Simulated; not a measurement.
Runs of the program on CrB2. The structure is hexagonal, space group P6/mmm (No. 191). Conventional cell: a = 2.970 Å, b = 2.970 Å, c = 3.070 Å, α = 90.00°, β = 90.00°, γ = 120.00°. Cr (site symmetry 6/mmm) has 12 B at 2.30 Å as nearest neighbours. Around B (site symmetry -6m2) lie 3 B at 1.71 Å.

| task | level | cutoff (eV) | points for each segment of the path | gap on the mesh (eV) | pressure (GPa) | moment (μB) |
| --- | --- | --- | --- | --- | --- | --- |
| band structure | LDA | 420 | 14 | none | -18.0 | (a) |
| band structure | r2SCAN | 500 | 14 | none | -0.9 | 1.87 |
| band structure | HSE06 | 420 | 4 | none | (c) | 2.30 |
| band structure | PBEsol | 420 | 14 | none | -10.7 | (b) |
| single point | r2SCAN0 | 500 | - | none | 3.1 | 2.31 |

Alike in all rows: potentials or basis built-in PAW; spin collinear, ferromagnetic start; cell as given; k mesh 6 × 6 × 5; smearing fermi-dirac 0.05 eV; the mesh is coarse, so values aren't converged.

Estimate the missing entries.

(a) 1.23; (b) 1.29; (c) 3.5.

Caveats: all runs use coarse meshes; a cell with one magnetic atom can't hold antiferromagnetic order, which such compounds often take; the PAW data sets come from PBE, with cores solved anew for the run's functional, which leaves a small shift of forces and pressure; the magnetic or orbital state may not be the lowest (some runs); the thresholds are loose for stress (some runs).

A gap of «none» marks a metal or a gap under the smearing width.

Runs at the PBE level aren't shown here.

Wall time of the runs with 3 atoms in the input: PBEsol band structure, 2.2 s; LDA band structure, 2.6 s; r2SCAN band structure, 4.7 s; r2SCAN0 single point, 42 s; HSE06 band structure, 3.2 min. They ran on 2 threads of Arm Neoverse V2. Launch command: `dft run input.yaml --threads 2 --pin off --max-ram 5632MiB --backend cpu --events-out ev --progress --plain --runs-dir out`. Each time covers all that its run computed. The hosts were shared with other jobs. The program was a development build.
